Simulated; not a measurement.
**SO₂ on several surfaces: where does it stick?**

Plane-wave DFT, PBE+D3(BJ), scalar-relativistic PAW potentials, cutoff 420 eV, no spin-orbit coupling; no spin polarisation. One SO₂ on the relaxed slab of each surface, relaxed from 2 starts; the lowest end is kept. E_ads counts from the clean slab and the free molecule, negative is bound, no zero-point or thermal terms.

```csv
surface,area per molecule (Å²),slab thickness (Å)
"WC (P-6m2)(100), top plane W",33,5.9
"Ti (P6_3/mmc)(001), top plane Ti",29,6.9
"Ir (Fm-3m)(111), top plane Ir",26,4.4
"Pt (Fm-3m)(111), top plane Pt",27,4.5
```

Order the surfaces by binding, and say what becomes of the molecule.

| surface | E_ads (eV) | ends as | lowest atom over the slab (Å) |
| --- | --- | --- | --- |
| Ti (P6_3/mmc)(001), top plane Ti | -11.31 | O + O + S | 0.80 |
| WC (P-6m2)(100), top plane W | -5.71 | O + SO | 1.38 |
| Ir (Fm-3m)(111), top plane Ir | -1.98 | one piece | 1.99 |
| Pt (Fm-3m)(111), top plane Pt | -1.55 | one piece | 1.99 |

What does that mean for selective growth or etching at 400 K?

Where it stays in one piece the residence time is τ = 10⁻¹³ s × exp(−E_ads/k_BT): Ir (Fm-3m)(111), top plane Ir 10^12 s, Pt (Fm-3m)(111), top plane Pt 10^7 s. Times of over a second mean that it doesn't desorb within a process step: it stays, reacts or is displaced. Where it came apart without a barrier in the relaxation, the energy is that of a reaction, and the way back is recombination. The spread of 9.76 eV between the strongest and the weakest surface is 283 k_BT, which favours Ti (P6_3/mmc)(001), top plane Ti. Selectivity in a process also hangs on barriers, coverage, defects and the groups that really cover the surface; few starts were tried, so lower ends can exist.

Spin-orbit coupling, left out, matters for the members with heavy elements. Spin was left out for WC (P-6m2)(100), top plane W, Ti (P6_3/mmc)(001), top plane Ti, Ir (Fm-3m)(111), top plane Ir, Pt (Fm-3m)(111), top plane Pt, where a magnetic state may lie lower. Slabs are thin, meshes coarse (errors of a tenth or two of an eV), and their faces ideal or simply closed, not reconstructed as in a reactor.

Cost: about 360 core-minutes for the runs cited, on Intel Xeon Platinum 8488C (Sapphire Rapids), Intel Xeon Platinum 8375C (Ice Lake), Arm Neoverse V1 and other processors (shared hosts).